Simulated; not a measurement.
The following input was run with an electronic-structure code.

```yaml
crystal:
  lattice:
    - [4.156502406, 0.0, 0.0]
    - [0.0, 4.156502406, 0.0]
    - [0.0, 0.0, 27.4977275932]
  atoms:
    - { symbol: P, position: [0.0, 0.5, 0.3091164523] }
    - { symbol: In, position: [0.5, 0.5, 0.3625588873] }
    - { symbol: P, position: [0.5, 0.0, 0.4160013222] }
    - { symbol: In, position: [0.0, 0.0, 0.4678544477] }
    - { symbol: P, position: [0.0, 0.5, 0.5230617419] }
    - { symbol: In, position: [0.5, 0.5, 0.5781880511] }
    - { symbol: C, position: [0.0, 1.0, 0.5490947379] }
    - { symbol: O, position: [0.0, 1.0, 0.5909163756] }
basis:
  ecutwfc: 420
kpoints:
  mp_grid: { grid: [7, 7, 1] }
hamiltonian:
  xc: pbesol
scf:
  occupations: { method: gaussian, width: 0.05 }
output:
  forces: true
  eigenvalues: true
  write_density: true
  write_potential: true
  elf: true
  volumetric_format: npy
relax:
  adjacent_minimum: "off"
  f_tol: 0.03
  max_steps: 70
  constraints: [{ sites: [0, 1, 2] }]
efield:
  axis: 3
  dipole_correction: true
  ramp_width: 0.04
```

Command:
```bash
dft run input.yaml --threads 2 --pin off --max-ram 5120MiB --backend cpu --events-out ev --progress --plain --runs-dir out
```

All numbers below come from DFT PBEsol, scalar-relativistic, plane waves, PAW.

Part of what the program printed, abridged:

```
Pseudopotentials: kind: paw
Pseudopotential: P, paw, valence charge 5, recommended cutoff 420 eV (normal)
Pseudopotential: In, paw, valence charge 13, recommended cutoff 420 eV (normal)
Pseudopotential: C, paw, valence charge 4, recommended cutoff 420 eV (normal)
Pseudopotential: O, paw, valence charge 6, recommended cutoff 420 eV (normal)
Functional definition: PBEsol
Crystal: 8 atoms, lattice volume = 475.065 Å³
Basis set: ecut = 420 eV, 9195 PW (Γ), exchange–correlation on 60×60×384 points (8 copies of the dense FFT grid, shifted against one another)
Bands: 40, of which v1, the nominal top of the filled ones, is band 32 counted from 1 (31 counted from 0)
Symmetry: 4 space group operations
Space group: Pmm2 (ITA 25), of the structure as read, at distance tolerance 7.8e-5 Å
k-points: 16 of 49
Initial density: superposition of atomic densities (neutral atoms: chi_scale 0, normalization atom), corrected by the library's trained network
Initial wavefunctions: pseudopotential atomic-orbital guess
Functional: x = pbesol(κ = 0.804, μ = 0.12345679), c = pbesol(β = 0.046)
SCF iter   1: F=—  HF=-19597.816912 eV  |F-HF|=—  |Δ(HF+E_count)|=         —  Δρ=5.67e-3  dr2=1.94e-1  ethr=1.77e-3  p=0.159 e·Å  D=6.04e-2 V/Å  ΔV_dip=-1.66 eV  dr2_dipole=1.78e-2  V_vac-E_F(+/−)=4.60/6.26 eV  ⟨swp⟩=10.5  Hψ=3639  notcnv=0  defer=7
efield: sawtooth ramp at fractional position 0.9300 (placed from the atoms, in the widest stretch of the axis that holds none; the zero of the levels goes with the place), width 0.0400; the density the first Hamiltonian is built on has a dipole p = 0.159 e·Å; the dipole correction subtracts the counter field D = 6.04e-2 V/Å, which shifts the + side's vacuum level by -1.66 eV against the − side's; the planar-averaged density in the ramp window peaks in size at 2.0e-6 e/Å³
SCF iter   2: F=—  HF=-19597.784950 eV  |F-HF|=—  |Δ(HF+E_count)|=   3.20e-2  Δρ=2.84e-3  dr2=3.86e-2  ethr=3.02e-4  p=0.124 e·Å  D=4.74e-2 V/Å  ΔV_dip=-1.30 eV  dr2_dipole=4.40e-3  V_vac-E_F(+/−)=4.93/6.23 eV  ⟨swp⟩=3.0  Hψ=1435  notcnv=0  defer=38
SCF iter   3: F=—  HF=-19597.782405 eV  |F-HF|=—  |Δ(HF+E_count)|=   2.54e-3  Δρ=7.64e-4  dr2=3.90e-3  ethr=6.03e-5  p=0.144 e·Å  D=5.47e-2 V/Å  ΔV_dip=-1.50 eV  dr2_dipole=1.15e-5  V_vac-E_F(+/−)=4.77/6.27 eV  ⟨swp⟩=2.0  Hψ=1204  notcnv=0  defer=38
SCF iter   4: F=—  HF=-19597.782519 eV  |F-HF|=—  |Δ(HF+E_count)|=   1.14e-4  Δρ=2.88e-4  dr2=1.02e-3  ethr=6.10e-6  p=0.143 e·Å  D=5.44e-2 V/Å  ΔV_dip=-1.49 eV  dr2_dipole=2.65e-5  V_vac-E_F(+/−)=4.78/6.27 eV  ⟨swp⟩=2.9  Hψ=1140  notcnv=0  defer=38
SCF iter   5: F=—  HF=-19597.782507 eV  |F-HF|=—  |Δ(HF+E_count)|=   1.21e-5  Δρ=6.70e-5  dr2=4.14e-5  ethr=1.59e-6  p=0.144 e·Å  D=5.49e-2 V/Å  ΔV_dip=-1.51 eV  dr2_dipole=3.34e-6  V_vac-E_F(+/−)=4.77/6.28 eV  ⟨swp⟩=2.0  Hψ=1053  notcnv=0  defer=38
SCF iter   6: F=-19597.782518 eV  HF=-19597.782537 eV  |F-HF|=1.94e-5  |Δ(HF+E_count)|=   3.02e-5  Δρ=2.99e-5  dr2=2.12e-5  ethr=3.52e-8  p=0.145 e·Å  D=5.51e-2 V/Å  ΔV_dip=-1.52 eV  dr2_dipole=4.85e-6  V_vac-E_F(+/−)=4.77/6.28 eV  ⟨swp⟩=22.0  Hψ=7803  notcnv=0
SCF 1 converged in 6 iterations: F = -19597.782518 eV  dr2 = 2.12e-5
relax step   1: F+E_penalty+E_count = -19597.78251800 eV  Δ(F+E_penalty+E_count) = +0.000e0 eV  max|allowed force component| = 5.525e0 eV/Å  Δτ_max = 0.0000 Å  (6 SCF iters, dr2 threshold 2.25e-5 eV, accepted)
Initial density: handed on by an earlier stage of this run
Initial wavefunctions: those handed on with the density
SCF iter   1: F=—  HF=-19598.363772 eV  |F-HF|=—  |Δ(HF+E_count)|=         —  Δρ=5.37e-3  dr2=2.21e-1  ethr=3.52e-4  p=0.145 e·Å  D=5.51e-2 V/Å  ΔV_dip=-1.52 eV  dr2_dipole=4.19e-2  V_vac-E_F(+/−)=4.76/6.28 eV  ⟨swp⟩=1.7  Hψ=3077  notcnv=0  defer=28
efield: sawtooth ramp at fractional position 0.9300 (handed on by an earlier solve), width 0.0400; the density the first Hamiltonian is built on has a dipole p = 0.145 e·Å; the dipole correction subtracts the counter field D = 5.51e-2 V/Å, which shifts the + side's vacuum level by -1.52 eV against the − side's; the planar-averaged density in the ramp window peaks in size at 7.3e-7 e/Å³
SCF iter   2: F=—  HF=-19598.342473 eV  |F-HF|=—  |Δ(HF+E_count)|=   2.13e-2  Δρ=2.02e-3  dr2=2.35e-2  ethr=3.45e-4  p=0.157 e·Å  D=5.99e-2 V/Å  ΔV_dip=-1.65 eV  dr2_dipole=2.62e-4  V_vac-E_F(+/−)=4.66/6.31 eV  ⟨swp⟩=3.0  Hψ=1263  notcnv=0  defer=28
SCF iter   3: F=—  HF=-19598.337610 eV  |F-HF|=—  |Δ(HF+E_count)|=   4.86e-3  Δρ=1.11e-3  dr2=1.33e-2  ethr=3.67e-5  p=0.156 e·Å  D=5.96e-2 V/Å  ΔV_dip=-1.64 eV  dr2_dipole=1.12e-4  V_vac-E_F(+/−)=4.66/6.30 eV  ⟨swp⟩=2.4  Hψ=1240  notcnv=0  defer=32
SCF iter   4: F=—  HF=-19598.335210 eV  |F-HF|=—  |Δ(HF+E_count)|=   2.40e-3  Δρ=4.65e-4  dr2=2.53e-3  ethr=2.08e-5  p=0.162 e·Å  D=6.15e-2 V/Å  ΔV_dip=-1.69 eV  dr2_dipole=6.00e-7  V_vac-E_F(+/−)=4.61/6.30 eV  ⟨swp⟩=2.0  Hψ=1333  notcnv=0  defer=33
SCF iter   5: F=—  HF=-19598.334894 eV  |F-HF|=—  |Δ(HF+E_count)|=   3.17e-4  Δρ=8.86e-5  dr2=1.01e-4  ethr=3.96e-6  p=0.159 e·Å  D=6.07e-2 V/Å  ΔV_dip=-1.67 eV  dr2_dipole=1.47e-5  V_vac-E_F(+/−)=4.63/6.30 eV  ⟨swp⟩=2.1  Hψ=819  notcnv=0  defer=31
SCF iter   6: F=-19598.334895 eV  HF=-19598.334900 eV  |F-HF|=4.10e-6  |Δ(HF+E_count)|=   6.01e-6  Δρ=4.06e-5  dr2=1.21e-5  ethr=1.56e-7  p=0.159 e·Å  D=6.07e-2 V/Å  ΔV_dip=-1.67 eV  dr2_dipole=3.51e-8  V_vac-E_F(+/−)=4.63/6.30 eV  ⟨swp⟩=19.6  Hψ=7194  notcnv=0
SCF 2 converged in 6 iterations: F = -19598.334895 eV  dr2 = 1.21e-5
relax step   2: F+E_penalty+E_count = -19598.33489547 eV  Δ(F+E_penalty+E_count) = -5.524e-1 eV  max|allowed force component| = 1.274e0 eV/Å  Δτ_max = 0.1948 Å  (6 SCF iters, dr2 threshold 1.00e-4 eV, accepted)
SCF iter   1: F=—  HF=-19598.485171 eV  |F-HF|=—  |Δ(HF+E_count)|=         —  Δρ=4.17e-3  dr2=7.87e-2  ethr=2.96e-3  p=0.159 e·Å  D=6.07e-2 V/Å  ΔV_dip=-1.67 eV  dr2_dipole=1.77e-2  V_vac-E_F(+/−)=4.62/6.29 eV  ⟨swp⟩=5.6  Hψ=2065  notcnv=0  defer=6
efield: sawtooth ramp at fractional position 0.9300 (handed on by an earlier solve), width 0.0400; the density the first Hamiltonian is built on has a dipole p = 0.159 e·Å; the dipole correction subtracts the counter field D = 6.07e-2 V/Å, which shifts the + side's vacuum level by -1.67 eV against the − side's; the planar-averaged density in the ramp window peaks in size at 6.8e-7 e/Å³
SCF iter   2: F=—  HF=-19598.482685 eV  |F-HF|=—  |Δ(HF+E_count)|=   2.49e-3  Δρ=2.04e-3  dr2=3.60e-2  ethr=1.23e-4  p=0.195 e·Å  D=7.44e-2 V/Å  ΔV_dip=-2.05 eV  dr2_dipole=4.19e-3  V_vac-E_F(+/−)=4.27/6.31 eV  ⟨swp⟩=3.2  Hψ=1448  notcnv=0  defer=32
SCF iter   3: F=—  HF=-19598.474991 eV  |F-HF|=—  |Δ(HF+E_count)|=   7.69e-3  Δρ=8.74e-4  dr2=1.16e-2  ethr=5.63e-5  p=0.170 e·Å  D=6.49e-2 V/Å  ΔV_dip=-1.78 eV  dr2_dipole=9.08e-5  V_vac-E_F(+/−)=4.52/6.30 eV  ⟨swp⟩=2.6  Hψ=1225  notcnv=0  defer=32
SCF iter   4: F=—  HF=-19598.472687 eV  |F-HF|=—  |Δ(HF+E_count)|=   2.30e-3  Δρ=2.65e-4  dr2=6.84e-4  ethr=1.81e-5  p=0.179 e·Å  D=6.83e-2 V/Å  ΔV_dip=-1.88 eV  dr2_dipole=3.01e-5  V_vac-E_F(+/−)=4.42/6.30 eV  ⟨swp⟩=2.1  Hψ=1115  notcnv=0  defer=30
   ...
SCF iter   6: F=-19598.550068 eV  HF=-19598.550069 eV  |F-HF|=4.77e-7  |Δ(HF+E_count)|=   8.28e-6  Δρ=1.84e-5  dr2=2.05e-6  ethr=1.78e-8  p=0.186 e·Å  D=7.10e-2 V/Å  ΔV_dip=-1.95 eV  dr2_dipole=1.41e-7  V_vac-E_F(+/−)=4.36/6.31 eV  ⟨swp⟩=20.8  Hψ=6762  notcnv=0
SCF 4 converged in 6 iterations: F = -19598.550068 eV  dr2 = 2.05e-6
  Residual-converged pass: ⟨swp⟩=1.1  Hψ=705  notcnv=0  max |occ|·‖R‖ = 7.0e-9 eV (tolerance 1.0e-8 eV) dr2=2.05e-6  dr2_onsite=8.16e-8  max |Δocc| = 2.3e-10
relax step   4: F+E_penalty+E_count = -19598.55006806 eV  Δ(F+E_penalty+E_count) = -7.755e-2 eV  max|allowed force component| = 2.665e-1 eV/Å  Δτ_max = 0.1946 Å  (6 SCF iters, dr2 threshold 1.14e-5 eV, accepted)
SCF iter   1: F=—  HF=-19598.598078 eV  |F-HF|=—  |Δ(HF+E_count)|=         —  Δρ=8.41e-3  dr2=2.55e-1  ethr=2.31e-3  p=0.186 e·Å  D=7.10e-2 V/Å  ΔV_dip=-1.95 eV  dr2_dipole=5.65e-2  V_vac-E_F(+/−)=4.32/6.27 eV  ⟨swp⟩=5.4  Hψ=2056  notcnv=0  defer=12
efield: sawtooth ramp at fractional position 0.9300 (handed on by an earlier solve), width 0.0400; the density the first Hamiltonian is built on has a dipole p = 0.186 e·Å; the dipole correction subtracts the counter field D = 7.10e-2 V/Å, which shifts the + side's vacuum level by -1.95 eV against the − side's; the planar-averaged density in the ramp window peaks in size at 6.1e-7 e/Å³
SCF iter   2: F=—  HF=-19598.581242 eV  |F-HF|=—  |Δ(HF+E_count)|=   1.68e-2  Δρ=2.26e-3  dr2=1.68e-1  ethr=3.99e-4  p=0.210 e·Å  D=8.00e-2 V/Å  ΔV_dip=-2.20 eV  dr2_dipole=5.99e-2  V_vac-E_F(+/−)=4.13/6.33 eV  ⟨swp⟩=2.8  Hψ=1401  notcnv=0  defer=31
SCF iter   3: F=—  HF=-19598.574135 eV  |F-HF|=—  |Δ(HF+E_count)|=   7.11e-3  Δρ=1.16e-3  dr2=7.67e-2  ethr=2.62e-4  p=0.184 e·Å  D=7.02e-2 V/Å  ΔV_dip=-1.93 eV  dr2_dipole=3.38e-2  V_vac-E_F(+/−)=4.34/6.27 eV  ⟨swp⟩=2.4  Hψ=1067  notcnv=0  defer=31
SCF iter   4: F=—  HF=-19598.571545 eV  |F-HF|=—  |Δ(HF+E_count)|=   2.59e-3  Δρ=5.48e-4  dr2=8.25e-3  ethr=1.20e-4  p=0.195 e·Å  D=7.42e-2 V/Å  ΔV_dip=-2.04 eV  dr2_dipole=2.95e-3  V_vac-E_F(+/−)=4.25/6.29 eV  ⟨swp⟩=1.4  Hψ=615  notcnv=0  defer=31
SCF iter   5: F=—  HF=-19598.571004 eV  |F-HF|=—  |Δ(HF+E_count)|=   5.41e-4  Δρ=1.21e-4  dr2=1.14e-4  ethr=1.29e-5  p=0.197 e·Å  D=7.51e-2 V/Å  ΔV_dip=-2.07 eV  dr2_dipole=7.62e-6  V_vac-E_F(+/−)=4.23/6.29 eV  ⟨swp⟩=1.2  Hψ=624  notcnv=0  defer=31
SCF iter   6: F=—  HF=-19598.571157 eV  |F-HF|=—  |Δ(HF+E_count)|=   1.54e-4  Δρ=6.64e-5  dr2=1.23e-4  ethr=1.78e-7  p=0.198 e·Å  D=7.55e-2 V/Å  ΔV_dip=-2.08 eV  dr2_dipole=5.29e-5  V_vac-E_F(+/−)=4.22/6.29 eV  ⟨swp⟩=2.9  Hψ=1155  notcnv=0  defer=31
SCF iter   7: F=—  HF=-19598.571150 eV  |F-HF|=—  |Δ(HF+E_count)|=   7.05e-6  Δρ=2.33e-5  dr2=1.38e-5  ethr=1.78e-7  p=0.198 e·Å  D=7.53e-2 V/Å  ΔV_dip=-2.07 eV  dr2_dipole=4.24e-6  V_vac-E_F(+/−)=4.22/6.29 eV  ⟨swp⟩=2.0  Hψ=828  notcnv=0  defer=31
SCF iter   8: F=-19598.571150 eV  HF=-19598.571150 eV  |F-HF|=7.33e-7  |Δ(HF+E_count)|=   8.03e-8  Δρ=5.06e-6  dr2=7.75e-7  ethr=1.25e-8  p=0.198 e·Å  D=7.52e-2 V/Å  ΔV_dip=-2.07 eV  dr2_dipole=2.47e-7  V_vac-E_F(+/−)=4.22/6.29 eV  ⟨swp⟩=20.0  Hψ=6297  notcnv=0
SCF 5 converged in 8 iterations: F = -19598.571150 eV  dr2 = 7.75e-7
relax step   5: F+E_penalty+E_count = -19598.57114963 eV  Δ(F+E_penalty+E_count) = -2.108e-2 eV  max|allowed force component| = 9.505e-2 eV/Å  Δτ_max = 0.1613 Å  (8 SCF iters, dr2 threshold 7.98e-6 eV, accepted)
SCF iter   1: F=—  HF=-19598.572532 eV  |F-HF|=—  |Δ(HF+E_count)|=         —  Δρ=1.46e-3  dr2=8.37e-3  ethr=7.49e-5  p=0.198 e·Å  D=7.52e-2 V/Å  ΔV_dip=-2.07 eV  dr2_dipole=7.21e-4  V_vac-E_F(+/−)=4.22/6.29 eV  ⟨swp⟩=3.0  Hψ=1634  notcnv=0  defer=33
efield: sawtooth ramp at fractional position 0.9300 (handed on by an earlier solve), width 0.0400; the density the first Hamiltonian is built on has a dipole p = 0.198 e·Å; the dipole correction subtracts the counter field D = 7.52e-2 V/Å, which shifts the + side's vacuum level by -2.07 eV against the − side's; the planar-averaged density in the ramp window peaks in size at 7.6e-7 e/Å³
SCF iter   2: F=—  HF=-19598.571801 eV  |F-HF|=—  |Δ(HF+E_count)|=   7.31e-4  Δρ=3.40e-4  dr2=3.24e-3  ethr=1.31e-5  p=0.194 e·Å  D=7.38e-2 V/Å  ΔV_dip=-2.03 eV  dr2_dipole=2.84e-4  V_vac-E_F(+/−)=4.27/6.29 eV  ⟨swp⟩=2.0  Hψ=1213  notcnv=0  defer=33
SCF iter   3: F=—  HF=-19598.571632 eV  |F-HF|=—  |Δ(HF+E_count)|=   1.69e-4  Δρ=1.46e-4  dr2=9.03e-4  ethr=5.07e-6  p=0.196 e·Å  D=7.47e-2 V/Å  ΔV_dip=-2.05 eV  dr2_dipole=5.25e-5  V_vac-E_F(+/−)=4.23/6.28 eV  ⟨swp⟩=2.1  Hψ=837  notcnv=0  defer=33
SCF iter   4: F=—  HF=-19598.571745 eV  |F-HF|=—  |Δ(HF+E_count)|=   1.14e-4  Δρ=4.37e-5  dr2=4.24e-5  ethr=1.41e-6  p=0.196 e·Å  D=7.45e-2 V/Å  ΔV_dip=-2.05 eV  dr2_dipole=3.29e-6  V_vac-E_F(+/−)=4.24/6.29 eV  ⟨swp⟩=2.0  Hψ=659  notcnv=0  defer=33
SCF iter   5: F=—  HF=-19598.571744 eV  |F-HF|=—  |Δ(HF+E_count)|=   1.28e-6  Δρ=1.67e-5  dr2=4.51e-6  ethr=6.62e-8  p=0.195 e·Å  D=7.44e-2 V/Å  ΔV_dip=-2.05 eV  dr2_dipole=9.44e-8  V_vac-E_F(+/−)=4.24/6.29 eV  ⟨swp⟩=2.0  Hψ=829  notcnv=0  defer=33
SCF iter   6: F=-19598.571745 eV  HF=-19598.571745 eV  |F-HF|=2.56e-7  |Δ(HF+E_count)|=   1.07e-6  Δρ=6.64e-6  dr2=5.69e-7  ethr=1.80e-9  p=0.195 e·Å  D=7.44e-2 V/Å  ΔV_dip=-2.05 eV  dr2_dipole=7.47e-8  V_vac-E_F(+/−)=4.24/6.29 eV  ⟨swp⟩=19.6  Hψ=6326  notcnv=0
SCF 6 converged in 6 iterations: F = -19598.571745 eV  dr2 = 5.69e-7
relax step   6: F+E_penalty+E_count = -19598.57174489 eV  Δ(F+E_penalty+E_count) = -5.953e-4 eV  max|allowed force component| = 4.639e-2 eV/Å  Δτ_max = 0.0227 Å  (6 SCF iters, dr2 threshold 1.15e-6 eV, accepted)
SCF iter   1: F=—  HF=-19598.571781 eV  |F-HF|=—  |Δ(HF+E_count)|=         —  Δρ=1.27e-4  dr2=1.91e-4  ethr=6.84e-6  p=0.195 e·Å  D=7.44e-2 V/Å  ΔV_dip=-2.05 eV  dr2_dipole=2.62e-5  V_vac-E_F(+/−)=4.24/6.28 eV  ⟨swp⟩=2.0  Hψ=1247  notcnv=0  defer=32
efield: sawtooth ramp at fractional position 0.9300 (handed on by an earlier solve), width 0.0400; the density the first Hamiltonian is built on has a dipole p = 0.195 e·Å; the dipole correction subtracts the counter field D = 7.44e-2 V/Å, which shifts the + side's vacuum level by -2.05 eV against the − side's; the planar-averaged density in the ramp window peaks in size at 7.8e-7 e/Å³
SCF iter   2: F=—  HF=-19598.571760 eV  |F-HF|=—  |Δ(HF+E_count)|=   2.09e-5  Δρ=9.16e-5  dr2=9.55e-5  ethr=2.99e-7  p=0.195 e·Å  D=7.41e-2 V/Å  ΔV_dip=-2.04 eV  dr2_dipole=5.50e-7  V_vac-E_F(+/−)=4.25/6.28 eV  ⟨swp⟩=2.0  Hψ=1185  notcnv=0  defer=32
SCF iter   3: F=—  HF=-19598.571938 eV  |F-HF|=—  |Δ(HF+E_count)|=   1.77e-4  Δρ=2.77e-5  dr2=1.90e-5  ethr=1.49e-7  p=0.195 e·Å  D=7.44e-2 V/Å  ΔV_dip=-2.05 eV  dr2_dipole=5.60e-6  V_vac-E_F(+/−)=4.24/6.29 eV  ⟨swp⟩=2.0  Hψ=1024  notcnv=0  defer=32
SCF iter   4: F=—  HF=-19598.571936 eV  |F-HF|=—  |Δ(HF+E_count)|=   2.03e-6  Δρ=6.98e-6  dr2=7.13e-7  ethr=2.96e-8  p=0.195 e·Å  D=7.43e-2 V/Å  ΔV_dip=-2.04 eV  dr2_dipole=1.24e-7  V_vac-E_F(+/−)=4.24/6.29 eV  ⟨swp⟩=2.0  Hψ=841  notcnv=0  defer=32
SCF iter   5: F=-19598.571936 eV  HF=-19598.571936 eV  |F-HF|=2.71e-8  |Δ(HF+E_count)|=   4.22e-7  Δρ=2.34e-6  dr2=7.78e-8  ethr=1.56e-10  p=0.195 e·Å  D=7.43e-2 V/Å  ΔV_dip=-2.04 eV  dr2_dipole=2.17e-8  V_vac-E_F(+/−)=4.24/6.29 eV  ⟨swp⟩=16.4  Hψ=6083  notcnv=0
SCF 7 converged in 5 iterations: F = -19598.571936 eV  dr2 = 7.78e-8
relax step   7: F+E_penalty+E_count = -19598.57193598 eV  Δ(F+E_penalty+E_count) = -1.911e-4 eV  max|allowed force component| = 1.484e-2 eV/Å  Δτ_max = 0.0057 Å  (5 SCF iters, accepted)
WARN: The output density's exchange-correlation potential varies sharply where the density is thin. Do not read a vacuum level from v_tot or v_xc, or from such a field of the output density. On a cell that repeats whose density bears no net charge and no dipole along the vacuum's axis use v_es (v_loc + v_h of the components); under efield.dipole_correction with no amplitude use v_es + v_field, which holds any external_charges[].barrier, or the levels of the report's work_function block, which leave it out; under a non-zero efield.amplitude the vacuum is tilted and has no level; on a cell that repeats and bears such a dipole with no correction it is tilted too, and efield.dipole_correction wi ...
SCF converged after 5 iterations
Free energy (F): -19598.571936 eV
Harris-Foulkes:  -19598.571936 eV  (|F-HF|=2.71e-8)
Internal energy: -19598.567569 eV  (E = F + TS)
E sigma→0 (E₀):  -19598.569752 eV
Entropy (-TS):   -0.004367 eV (-0.546 meV/atom)
Fermi energy:    -0.896707 eV
Dipole field:    D = 0.074174 V/Å  (p = 0.194735 e·Å, saw-weighted, corrected)
Work function:   Φ+ = 4.2440 eV   Φ− = 6.2837 eV
Levels:          The Fermi level and band energies are counted from a zero that moves with the ramp; work functions are not
--- Per-component energies (eV) ---
  E_band       = -693.820587
  E_kinetic    = 1187.505282
  E_local      = -44708.015224  (includes V_loc(G=0)·N_el)
  E_nonlocal   = 1283.236316
  E_hartree    = 21568.515258
  E_xc         = -936.949519
  E_vxc        = -624.610390  (∫ρ·V_xc dr)
  E_paw        = -14156.501300  (= ΣΔE_a)
  E_vpaw       = -964.842749  (= ΣTr[D̂ρ^β])
  E_aug_tail   = 0.002524  (compensation charges beyond the density's cutoff)
  E_efield     = 0.007222  (sawtooth field / dipole correction)
  E_vefield    = -4.114324  (∫n·V_field dr)
  E_ewald      = 16162.729486
  E_core_change = 0.902384  (= ΣΔE_core)
  E_smearing   = -0.004367  (= −TS)
--- Forces (eV/Å), atoms counted from 1 ---
  atom   1  P      0.00000000     0.00000000     0.31682445
  atom   2  In     0.00000000     0.00000000    -0.83719151
  atom   3  P      0.00000000     0.00000000     0.52271455
  atom   4  In     0.00000000     0.00000000    -0.00325855
  atom   5  P      0.00000000     0.00000000     0.00070859
  atom   6  In     0.00000000     0.00000000     0.00093501
  atom   7  C      0.00000000     0.00000000     0.01414246
  atom   8  O      0.00000000     0.00000000    -0.01484163
--- Band table (eV; the first three rows and the last of 16) ---
  k-point 0: bands = ["-24.4020", "-15.6528", "-15.5811", "-15.5653", "-15.5499", "-15.4196", "-15.3225", "-15.2311", "-15.2065", "-15.1533", "-15.1350", "-14.7551", "-14.6568", "-14.5710", "-14.5280", "-14.4689", "-12.9241", "-11.8154", "-9.9402", "-9.7050", "-8.5023", "-7.9713", "-6.3991", "-5.0606", "-4.7688", "-3.5036", "-3.0666", "-2.7542", "-2.5578", "-2.0214", "-1.0310", "-1.0307", "-0.1389", "0.7545", "0.8740", "1.5379", "1.5934", "1.9796", "2.3590", "3.2283"]
  k-point 1: bands = ["-24.3965", "-15.6476", "-15.5807", "-15.5655", "-15.5567", "-15.4225", "-15.3143", "-15.2381", "-15.2105", "-15.1527", "-15.1371", "-14.7517", "-14.6628", "-14.5705", "-14.5259", "-14.4726", "-12.8084", "-11.6978", "-10.0277", "-9.8124", "-8.5375", "-7.9250", "-6.1145", "-5.7445", "-4.8106", "-3.6741", "-2.9741", "-2.7142", "-1.9636", "-1.8736", "-1.2350", "-1.0386", "-0.4685", "0.7623", "1.0241", "1.2450", "1.4218", "2.3708", "2.6652", "2.8148"]
  k-point 2: bands = ["-24.3843", "-15.6359", "-15.5860", "-15.5796", "-15.5510", "-15.4288", "-15.2965", "-15.2537", "-15.2191", "-15.1513", "-15.1422", "-14.7603", "-14.6584", "-14.5693", "-14.5211", "-14.4811", "-12.4827", "-11.3938", "-10.5228", "-9.8263", "-8.4894", "-7.8180", "-6.7846", "-5.4995", "-5.0461", "-4.2046", "-2.7319", "-2.4278", "-1.8304", "-1.6325", "-1.1317", "-1.0781", "-0.3770", "0.4626", "0.6370", "1.1539", "1.3936", "1.6424", "2.5090", "3.4546"]
  k-point 15: bands = ["-24.3673", "-15.6982", "-15.6088", "-15.5354", "-15.4754", "-15.4583", "-15.2457", "-15.2364", "-15.2185", "-15.2086", "-15.1089", "-14.7485", "-14.6572", "-14.5760", "-14.5132", "-14.4699", "-11.6665", "-10.9685", "-10.3872", "-9.0917", "-8.3538", "-8.2620", "-7.1621", "-6.1900", "-5.9849", "-5.4048", "-3.7745", "-3.1504", "-2.7486", "-1.8027", "-1.6137", "-1.3834", "-0.6410", "-0.5119", "0.4576", "1.4104", "1.5339", "2.4020", "2.9441", "3.2226"]
--- Relaxed structure (7 steps of the walk, 7 accepted, 0 SCFs on fresh bases) ---
  F+E_penalty+E_count = -19598.57193598 eV   max|allowed force component| = 1.484e-2 eV/Å
  atoms:
    - { symbol: P, position: [0.0, 0.5, 0.3091164523] }
    - { symbol: In, position: [0.5, 0.5, 0.3625588873] }
    - { symbol: P, position: [0.5, 0.0, 0.41600132] }
    - { symbol: In, position: [0.0, 0.0, 0.46597104] }
    - { symbol: P, position: [0.0, 0.5, 0.53409425] }
    - { symbol: In, position: [0.5, 0.5, 0.60542158] }
    - { symbol: C, position: [0.0, 1.0, 0.56232812] }
    - { symbol: O, position: [0.0, 1.0, 0.60643128] }
```

The relaxation met its thresholds.

It took 2.1 min on 2 threads of Intel(R) Xeon(R) Platinum 8259CL CPU @ 2.50GHz (Skylake/Cascade Lake), with other jobs on the host, peak memory 0.82 GiB.